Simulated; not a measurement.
# VH2 (Fm-3m): relaxation of cell and atoms with LDA+U

Aim: the relaxation of cell and atoms of VH2 with LDA+U.

Program: an electronic-structure code. These are calculated values, not measurements. Logs are shortened: lines on timing, memory, paths and dates and some standing lists are left out, and cuts for length are marked.

### Step 1. The structure

Symmetry: Fm-3m, No. 225, cubic system. The conventional cell has a = 4.271 Å, b = 4.271 Å, c = 4.271 Å, α = 90.00°, β = 90.00°, γ = 90.00°. V (site symmetry m-3m) has 8 H at 1.85 Å as nearest neighbours. Around H (site symmetry -43m) lie 4 V at 1.85 Å.

### Step 2. Relaxation of cell and atoms, LDA+U, collinear spin, ferromagnetic start

input.yaml reads:

```yaml
crystal:
  lattice:
    - [0.0, 2.1355, 2.1355]
    - [2.1355, 0.0, 2.1355]
    - [2.1355, 2.1355, 0.0]
  atoms:
    - { symbol: V, position: [0.0, 0.0, 0.0], spin: 2.0 }
    - { symbol: H, position: [0.75, 0.75, 0.75] }
    - { symbol: H, position: [0.25, 0.25, 0.25] }
hamiltonian:
  xc: lda
  pseudopotentials: { kind: paw }
  hubbard: { sites: [{ species: V, l: d, u_eff: 4.0 }] }
magnetization:
  spin_polarized: true
kpoints:
  mp_grid: { grid: [11, 11, 11] }
scf:
  occupations: { method: tetrahedron }
output:
  forces: true
  stress: true
  write_density: true
  write_potential: true
  elf: true
  volumetric_format: npy
relax:
  f_tol: 0.01
  max_steps: 40
  cell: { stress_tol: 0.05 }
```

Potentials or basis: built-in PAW.

Command:

```console
dft run input.yaml --threads 2 --pin off --max-ram 5632MiB --backend cpu --events-out ev --progress --plain --runs-dir out
```

What it wrote:

```text
Warning: relax: with tetrahedron occupations the Hellmann–Feynman forces and the energy need not agree along the walk (scf.occupations.method in the input reference, under Limitations); prefer a smearing scheme for the relaxation and re-run the relaxed geometry with tetrahedron occupations for the final energies/DOS
Warning: output.forces, output.stress, relax.cell or npt_langevin: where a Kohn–Sham band that disperses or a degenerate level is filled in part under the method tetrahedron, the forces or the stress that this run publishes need not agree with its energy (scf.occupations.method in the input reference, under Limitations); prefer a smearing scheme for the forces or the stress
Warning: RAYON_NUM_THREADS=2 ignored (pool sized by the plan → 2); use --threads N
V: projections on atomic orbitals take those of the free atom [Ne] 3s2 3p6 3d3 4s2, of charge +0.00 (hamiltonian.pseudopotentials.projection_atoms); the dataset's partial waves leave at most 5.8e-7 of an orbital's norm unspanned inside its sphere
H: projections on atomic orbitals take those of the free atom 1s1, of charge +0.00 (hamiltonian.pseudopotentials.projection_atoms); the dataset's partial waves leave at most 1.2e-11 of an orbital's norm unspanned inside its sphere
Engine: dft, aarch64-unknown-linux-gnu
Pseudopotentials: kind: paw
Pseudopotential: V, paw, valence charge 13, recommended cutoff 420 eV (normal), V.paw
Pseudopotential: H, paw, valence charge 1, recommended cutoff 420 eV (normal), H.paw
Functional definition: SPW92
  exchange = slater_x
  correlation = pw_c
Crystal: 3 atoms, lattice volume = 19.477 Å³
Basis set: ecut = 420 eV, 339 PW (Γ)
Bands: 13, of which v1, the nominal top of the filled ones, is band 8 counted from 1 (7 counted from 0)
Symmetry: 48 space group operations
Space group: Fm-3m (ITA 225), of the structure as read, at distance tolerance 2.7e-5 Å
Magnetic group: BNS 225.116 (UNI 1618), of the structure as read, at distance tolerance 2.7e-5 Å
k-points: 56 of 1331
Non-local potential: V, projectors of the file, l = 0: 3, l = 1: 2, l = 2: 3, l = 3: 1
Non-local potential: H, projectors of the file, l = 0: 2, l = 1: 1
PAW form: soft (Blöchl's): semilocal exchange-correlation on the pseudo side does not see the compensation charge
PAW frozen core: V, regenerated for the run's functional, and the local potential with it (the file was generated under x = pbe(κ = 0.804, μ = 0.2195149727645171), c = pbe(β = 0.06672455060314922))
PAW one-centre angular grid: V, 590 points (default); XC on 64 Gauss nodes
PAW one-centre angular grid: H, 110 points (default); XC on 64 Gauss nodes
Initial density: superposition of atomic densities (chi_scale 0.1, normalization cell, long waves kept (reshape's long-wave potential 0.00 eV rms))
Starting moments: Σ|m| = 2 μB on 1 of 3 sites
Initial wavefunctions: pseudopotential atomic-orbital guess
Functional: x = slater, c = lda
SCF iter   1: F=—  HF=-2888.500611 eV  |F-HF|=—  |Δ(HF+E_count)|=         —  Δρ=8.43e-2 (↑8.43e-2 ↓5.11e-2)  dr2=2.45e0  dr2_m=2.27e-1  M=1.781 μB ∫|m|=1.855 μB  β_m=0.30  ethr=3.10e-3  ⟨swp⟩=3.7  Hψ=6500  notcnv=0
preconditioner: auto → none  [metal: no gap  n_scr=8 (ndim 8)  ℏωp=22.3 eV  f_vac=0.000  sad-step TF]
[... 518 lines left out ...]
  atoms:
    - { symbol: V, position: [-1.239512039445925e-23, 4.1317067985327876e-24, -4.1317067975936176e-24] }
    - { symbol: H, position: [0.7500000010137482, 0.7499999814095654, 0.7500000165629382] }
    - { symbol: H, position: [0.24999999898625191, 0.25000001859043425, 0.24999998343706198] }
--- Search for a lower minimum behind the relaxation: the rows below count on from the relaxation's ---
Stability of the state it starts from, as read at its close in the collinear treatment: not read, because cold or Methfessel-Paxton smearing, or corrected tetrahedra, fill the levels in a way that the test cannot read (fill_not_monotonic); its run was given moments
iter 1 solved again at ethr=1.07e-9 eV; its pass at ethr=3.10e-3 eV (dr2=1.60e-7 eV) is discarded
SCF iter   1: F=—  HF=-2888.605603 eV  |F-HF|=—  |Δ(HF+E_count)|=         —  Δρ=1.83e-7 (↑1.83e-7 ↓7.06e-8)  dr2=1.97e-12  dr2_m=2.68e-12  M=2.880 μB ∫|m|=3.032 μB  β_m=0.30  ethr=1.07e-9  ⟨swp⟩=3.3  Hψ=75343  notcnv=0
SCF iter   2: F=-2888.605603 eV  HF=-2888.605603 eV  |F-HF|=7.28e-12  |Δ(HF+E_count)|=  2.91e-11  Δρ=1.55e-7 (↑1.55e-7 ↓5.55e-8)  dr2=1.18e-12  dr2_m=1.96e-12  M=2.880 μB ∫|m|=3.032 μB  ethr=1.00e-12  ⟨swp⟩=2.0  Hψ=17950  notcnv=0
SCF 1 converged in 2 iterations: F = -2888.605603 eV  dr2 = 1.18e-12
a single-point calculation of the run's input, under the relaxation's own `scf.mixing.negative_modes` where the relaxation goes by `scf.lower_state_search: light` itself or types `scf.max_iter`, was made at the relaxed geometry, from the density of the relaxation's final state, in 2 SCF iterations in all. It converged -0.0 meV from the relaxation's final energy, with moments (2.01, 0.00, 0.00 Bohr magnetons, atom by atom), which does not count as lower, and the relaxation's result stands. No further magnetic order was relaxed to its end, and one can end lower (see `relax.adjacent_minimum`). Of the state that the single point found these notices stand: stability_check_not_made.
SCF converged after 6 iterations
Stability not checked: this state was not tested for a lower state beside it, because cold or Methfessel-Paxton smearing, or corrected tetrahedra, fill the levels in a way that the test cannot read (fill_not_monotonic; see scf.lower_state_search)
Magnetization: 2.8801 μB (8.9400 up, 6.0600 down)
Absolute magnetization: 3.0319 μB (∫|ρ↑−ρ↓|, with the PAW one-centre terms)
Spin contamination: 0.0385 ħ² per cell (⟨S²⟩ above its minimum at these occupations)
Per-site moments (μB) at R_I (Å): [(2.014005068953283, 0.8052355374081549), (0.000231866422248498, 0.8052355374081552), (0.00023186642224832984, 0.8052355374081549)]
Free energy (F): -2888.605603 eV
Harris-Foulkes:  -2888.605603 eV  (|F-HF|=8.19e-12)
Internal energy: -2888.605607 eV  (E = F + TS)
E sigma→0 (E₀):  -2888.605603 eV
Entropy (-TS):   0.000004 eV (0.001 meV/atom)
Fermi energy:    10.871947 eV
--- Per-component energies (eV) ---
  E_band       = -218.866771
  E_kinetic    = 362.907639
  E_local      = -1219.868884  (includes V_loc(G=0)·N_el)
  E_nonlocal   = -32.557589
[... 23 lines left out ...]
--- Band table (eV; the first three rows and the last of 732) ---
  k-point 0 ↑: bands = ["-53.6383", "-27.9413", "-27.6634", "-27.6634", "-0.0465", "8.3205", "8.6411", "9.0001", "9.9416", "9.9416", "11.6535", "24.5805", "25.5112"]
  k-point 1 ↑: bands = ["-53.6364", "-27.9480", "-27.6740", "-27.6656", "0.1424", "8.0960", "8.6042", "8.9606", "9.4944", "10.0158", "12.4693", "22.8229", "24.9865"]
  k-point 2 ↑: bands = ["-53.6313", "-27.9672", "-27.7007", "-27.6716", "0.6858", "7.3384", "8.4527", "8.8264", "9.3834", "10.2618", "13.7000", "20.6093", "23.4762"]
  k-point 365 ↓: bands = ["-51.1547", "-25.8384", "-25.2985", "-25.1830", "4.2455", "6.5683", "12.0439", "13.8374", "14.4039", "15.6569", "16.6246", "18.0718", "20.4088"]
--- Relaxed structure (21 steps of the walk, 13 accepted, 3 SCFs on fresh bases) ---
  F+E_penalty+E_count = -2888.60560281 eV   max|allowed force component| = 1.392e-7 eV/Å   (the final SCF, on the basis selected at the relaxed cell)
  cell:  # Å, volume = 22.9011 Å³
    - [0.0, 2.2663426464781367, 2.2663426464781367]
    - [2.2293375997790017, -1.6834014826720305e-7, 2.2663428148182847]
    - [2.229337280246038, 2.266342495285321, 1.5119281553693827e-7]
  atoms:
    - { symbol: V, position: [-1.239512039445925e-23, 4.1317067985327876e-24, -4.1317067975936176e-24] }
    - { symbol: H, position: [0.7500000010137482, 0.7499999814095654, 0.7500000165629382] }
    - { symbol: H, position: [0.24999999898625191, 0.25000001859043425, 0.24999998343706198] }
```

rho_z.tsv:

```text
# z_ang	rho[e/angstrom^3]	rho_spin[e/angstrom^3]
# format = dft-planar-average/11
# lattice	0.000000000	2.266342646	2.266342646
# lattice	2.229337600	-0.000000168	2.266342815
# lattice	2.229337280	2.266342495	0.000000151
# sites	3
# site	23	0.000000000	-0.000000000	-0.000000000
# site	1	3.344006155	3.399513770	3.399514170
# site	1	1.114668725	1.133171204	1.133171443
0.000000	1.562045e0	2.943274e-1
0.132460	1.499947e0	2.857018e-1
0.264919	1.328445e0	2.601729e-1
0.397379	1.088194e0	2.201543e-1
0.529839	8.337453e-1	1.717993e-1
0.662299	6.127057e-1	1.242102e-1
[... 16 lines left out ...]
2.914114	1.328445e0	2.601729e-1
3.046574	1.499947e0	2.857018e-1
```

It took 1.8 min on 2 threads of Arm Neoverse V2, shared host; peak memory 0.84 GiB.

What came out:

```
Free energy                            : -2888.6056 eV
Relaxed volume                         : 7.63 Å³/atom
Relaxed cell                           : a = 3.205 Å, b = 3.179 Å, c = 3.179 Å, α = 60.54°, β = 59.73°, γ = 59.73°
Space group after relaxing (to 0.05 Å) : I4/mmm (No. 139)
Energy gained by relaxing              : 20.2 meV/atom
Ionic steps                            : 17
Pressure after relaxing                : 0.0 GPa
Band gap on the k mesh                 : none (metal or under the smearing width)
Net moment                             : 2.88 μB per cell
Absolute moment                        : 3.03 μB per cell
Site moments                           : V +2.01; H +0.00 μB
```

The path:
```
step  energy change (eV)  largest force (eV/Å)  volume (Å³)
   1              0.0000                0.0000        19.48
   2             -0.0151                0.0000        20.13
   3             -0.0210                0.0000        20.67
   4             -0.0226                0.0000        21.38
   5             -0.0225                0.0000        21.39
   6             -0.0220                0.0000        21.83
   7             -0.0219                0.0000        22.02
   8             -0.0216                0.0000        22.13
   9             -0.0280                0.0000        22.13
  10             -0.0278                0.0000        22.22
  11             -0.0279                0.0000        22.22
  12             -0.0552                0.0000        22.22
  13             -0.0594                0.0000        22.86
  14             -0.0595                0.0000        22.91
  15             -0.0596                0.0000        22.90
  16             -0.0606                0.0000        22.90
  17             -0.0606                0.0000        22.90
```

Final structure:
```cif
data_structure
_symmetry_space_group_name_H-M 'P 1'
_symmetry_Int_Tables_number 1
_cell_length_a 3.2051
_cell_length_b 3.1790
_cell_length_c 3.1790
_cell_angle_alpha 60.543
_cell_angle_beta 59.728
_cell_angle_gamma 59.728
_cell_volume 22.90
loop_
_atom_site_label
_atom_site_type_symbol
_atom_site_fract_x
_atom_site_fract_y
_atom_site_fract_z
_atom_site_occupancy
V1 V 0.00000 0.00000 0.00000 1
H1 H 0.75000 0.75000 0.75000 1
H2 H 0.25000 0.25000 0.25000 1
```

Levels at points of the mesh, in eV from the Fermi level:
Spin up:
| k point | band 5 | band 6 | band 7 | band 8 | band 9 | band 10 | band 11 | band 12 | band 13 |
| --- | --- | --- | --- | --- | --- | --- | --- | --- | --- |
| (0.00, 0.00, 0.00) | -10.92 | -2.55 | -2.23 | -1.87 | -0.93 | -0.93 | 0.78 | 13.71 | 14.64 |
Spin down:
```
           k point  band 4  band 5  band 6  band 7  band 8  band 9
(0.00, 0.00, 0.00)  -36.02  -10.32    0.70    1.58    1.58    2.21
```

Eigenvalues of the final occupation matrices:
| site | spin | trace | eigenvalues |
| --- | --- | --- | --- |
| site 1 | 1 | 3.45 | 0.36 0.36 0.81 0.94 0.97 |
| site 1 | 2 | 0.44 | 0.02 0.03 0.12 0.13 0.13 |

Caveat: the magnetic or orbital state may not be the lowest; the volume moved by over 15 %; the plane-wave basis is chosen anew once the cell has moved, so the energies of steps on either side of that aren't comparable; the volume moved by +18 % from the deposited cell, more than functionals usually miss; the PAW data sets come from PBE, with cores solved anew for the run's functional, which leaves a small shift of forces and pressure; the U is typed as a test and isn't derived for this compound; with tetrahedron occupations forces and stress needn't match the slope of the energy. The state reached can hang on the start; a lower one may exist.
